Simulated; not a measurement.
Zn:

```
Zn
1.0
    -1.56904    1.56904    1.56904
     1.56904   -1.56904    1.56904
     1.56904    1.56904   -1.56904
Zn
1
Direct
  0.00000 0.00000 0.00000
```

This isn't the form of Zn at room conditions, which is hcp.

A run of the program on this cell left the log below. Logs are shortened: lines on timing, memory, paths and dates and some standing lists are left out, and cuts for length are marked.

```text
Warning: RAYON_NUM_THREADS=2 ignored (pool sized by the plan → 2); use --threads N
Engine: dft, aarch64-unknown-linux-gnu
Pseudopotentials: kind: paw
Pseudopotential: Zn, paw, valence charge 12, recommended cutoff 420 eV (normal), Zn.paw
Functional definition: PBEsol
  exchange = pbesol_x
  correlation = pbesol_c
Crystal: 1 atoms, lattice volume = 15.451 Å³
Basis set: ecut = 420 eV, 321 PW (Γ), exchange–correlation on 40×40×40 points (8 copies of the dense FFT grid, shifted against one another)
Bands: 10, of which v1, the nominal top of the filled ones, is band 6 counted from 1 (5 counted from 0)
Symmetry: 48 space group operations
Space group: Im-3m (ITA 229), of the structure as read, at distance tolerance 2.5e-5 Å
k-points: 72 of 1728
Non-local potential: Zn, projectors of the file, l = 0: 2, l = 1: 2, l = 2: 3, l = 3: 1
PAW form: soft (Blöchl's): semilocal exchange-correlation on the pseudo side does not see the compensation charge
PAW frozen core: Zn, regenerated for the run's functional, and the local potential with it (the file was generated under x = pbe(κ = 0.804, μ = 0.2195149727645171), c = pbe(β = 0.06672455060314922))
PAW one-centre angular grid: Zn, 590 points (default); XC on 64 Gauss nodes
Initial density: superposition of atomic densities (neutral atoms: chi_scale 0, normalization atom), corrected by the library's trained network
Initial wavefunctions: pseudopotential atomic-orbital guess
Functional: x = pbesol(κ = 0.804, μ = 0.12345679012345678), c = pbesol(β = 0.046)
SCF iter   1: F=—  HF=-3280.786573 eV  |F-HF|=—  |Δ(HF+E_count)|=         —  Δρ=2.10e-3  dr2=3.00e-4  ethr=1.77e-3  ⟨swp⟩=5.1  Hψ=4680  notcnv=0
preconditioner: auto → none  [metal: Δε(μ)=0.096 eV  Ē_g=17.071 eV  σ=0.050 eV  W_gap=0.44  n_scr=0 (ndim 8)  ℏωp=32.7 eV  f_vac=0.000  D(μ)=0.47/eV (n_scr^D=0)]
SCF iter   2: F=—  HF=-3280.786153 eV  |F-HF|=—  |Δ(HF+E_count)|=   4.20e-4  Δρ=3.43e-4  dr2=1.00e-5  ethr=2.50e-6  ⟨swp⟩=2.0  Hψ=1835  notcnv=0  defer=3
SCF iter   3: F=—  HF=-3280.786149 eV  |F-HF|=—  |Δ(HF+E_count)|=   3.79e-6  Δρ=4.20e-4  dr2=1.04e-5  ethr=8.36e-8  ⟨swp⟩=2.0  Hψ=1159  notcnv=0  defer=3
SCF iter   4: F=—  HF=-3280.786168 eV  |F-HF|=—  |Δ(HF+E_count)|=   1.90e-5  Δρ=7.09e-4  dr2=4.46e-5  ethr=8.36e-8  ⟨swp⟩=2.0  Hψ=1158  notcnv=0  defer=3  recentre
SCF iter   5: F=—  HF=-3280.786152 eV  |F-HF|=—  |Δ(HF+E_count)|=   1.59e-5  Δρ=1.57e-4  dr2=1.18e-6  ethr=8.36e-8  ⟨swp⟩=2.0  Hψ=1145  notcnv=0  defer=3
[... 65 lines left out ...]
basis re-selected at this cell: Δ(F+E_penalty+E_count) = +2.230e-3 eV, ΔP = -0.045 GPa vs the last step (what re-selecting the basis moved, of the pressure what is left beyond the Pulay correction that the steps carried, after the strain that the cell walked since its last selection, with what the two solves' SCF thresholds leave and, on support functions, any second-order correction that the steps lacked; it is no measure of the basis error at this ecutwfc). The dense FFT grid was sized anew with the basis: this SCF ran on 18×18×18 points, the steps before it on 20×20×20, so part of this shift can come from that change (see relax.cell in the input reference). This SCF's stress stands 4.83e-2 GPa from its target on what of the cell is left free (relax.cell.stress_tol is 5.00e-2 GPa) and its largest allowed force component is 0.00e0 eV/Å (relax.f_tol is 1.00e-2 eV/Å): within both
SCF converged after 6 iterations
Free energy (F): -3280.603922 eV
Harris-Foulkes:  -3280.603922 eV  (|F-HF|=9.09e-13)
Internal energy: -3280.602282 eV  (E = F + TS)
E sigma→0 (E₀):  -3280.603102 eV
Entropy (-TS):   -0.001640 eV (-1.640 meV/atom)
Fermi energy:    16.061452 eV
--- Per-component energies (eV) ---
  E_band       = 93.562271
  E_kinetic    = 134.516275
  E_local      = -1348.536072  (includes V_loc(G=0)·N_el)
  E_nonlocal   = 610.448859
  E_hartree    = 570.356382
  E_xc         = -138.643128
  E_vxc        = -56.336998  (∫ρ·V_xc dr)
  E_paw        = -1785.733566  (= ΣΔE_a)
  E_vpaw       = -387.242176  (= ΣTr[D̂ρ^β])
  E_aug_tail   = -0.000385  (compensation charges beyond the density's cutoff)
  E_ewald      = -1323.808002
  E_core_change = 0.797355  (= ΣΔE_core)
  E_smearing   = -0.001640  (= −TS)
  E_closure    = 0.000000  (closes the sum)
  Σ components = -3280.603922   (vs F -3280.603922, Δ=0.00e0)
--- Forces (eV/Å), atoms counted from 1 ---
  atom   1  Zn    -0.00000000     0.00000000    -0.00000000
  max |Σ_I F_I| component: 1.64e-31 eV/Å
--- Stress (GPa, compression-positive) ---
       29.951726       0.000000       0.000000
        0.000000      29.951726      -0.000000
        0.000000      -0.000000      29.951726
  P = ⅓ Tr σ = 29.9517 GPa (299.517 kbar)
--- Band table (eV; the first three rows and the last of 72) ---
  k-point 0: bands = ["2.7446", "6.9861", "6.9861", "6.9861", "7.8152", "7.8152", "38.3655", "38.3655", "38.3655", "39.9843"]
  k-point 1: bands = ["3.0121", "6.9499", "6.9900", "7.0696", "7.7814", "7.8177", "34.9333", "37.1451", "37.3717", "37.6869"]
  k-point 2: bands = ["3.7839", "6.8518", "7.0048", "7.3037", "7.7174", "7.8260", "30.0754", "34.8341", "35.0327", "35.9498"]
  k-point 71: bands = ["5.9543", "5.9543", "8.2424", "8.2424", "8.2424", "20.3539", "20.3539", "20.3539", "25.4363", "25.4363"]
--- Relaxed structure (5 steps of the walk, 5 accepted, 1 SCFs on fresh bases) ---
  F+E_penalty+E_count = -3280.60392238 eV   max|allowed force component| = 0.000e0 eV/Å   (the final SCF, on the basis selected at the relaxed cell)
  cell:  # Å, volume = 11.5765 Å³
    - [-1.4250798990642592, 1.4250798990642592, 1.4250798990642592]
    - [1.4250798990642592, -1.4250798990642592, 1.4250798990642592]
    - [1.4250798990642592, 1.4250798990642592, -1.4250798990642592]
  atoms:
    - { symbol: Zn, position: [0.0, 0.0, 0.0] }
```

Q: What input gives this log?

A: Relaxation of cell and atoms with PBEsol, no spin polarisation. The files as run (others can give the same):

input.yaml
```yaml
crystal:
  lattice:
    - [-1.569037, 1.569037, 1.569037]
    - [1.569037, -1.569037, 1.569037]
    - [1.569037, 1.569037, -1.569037]
  atoms:
    - { symbol: Zn, position: [0.0, 0.0, 0.0] }
hamiltonian:
  xc: pbesol
  pseudopotentials: { kind: paw }
kpoints:
  mp_grid: { grid: [12, 12, 12] }
scf:
  occupations: { method: fermi_dirac, width: 0.05 }
output:
  forces: true
  stress: true
  eigenvalues: true
  write_density: true
  write_potential: true
  elf: true
  volumetric_format: npy
relax:
  f_tol: 0.01
  max_steps: 40
  cell: { stress_tol: 0.05, p_target: 30.0 }
```

Potentials or basis: built-in PAW.
Run with:
```bash
$ dft run input.yaml --threads 2 --pin off --max-ram 5632MiB --backend cpu --events-out ev --progress --plain --runs-dir out
```

Caveat: the volume moved by over 15 %; the plane-wave basis is chosen anew once the cell has moved, so the energies of steps on either side of that aren't comparable; the PAW data sets come from PBE, with cores solved anew for the run's functional, which leaves a small shift of forces and pressure.

The PBEsol cell relaxation behind this took 4.2 s of wall time on 2 threads of Arm Neoverse V1, with a peak memory of 0.28 GiB. The host was shared, and the program was a development build.
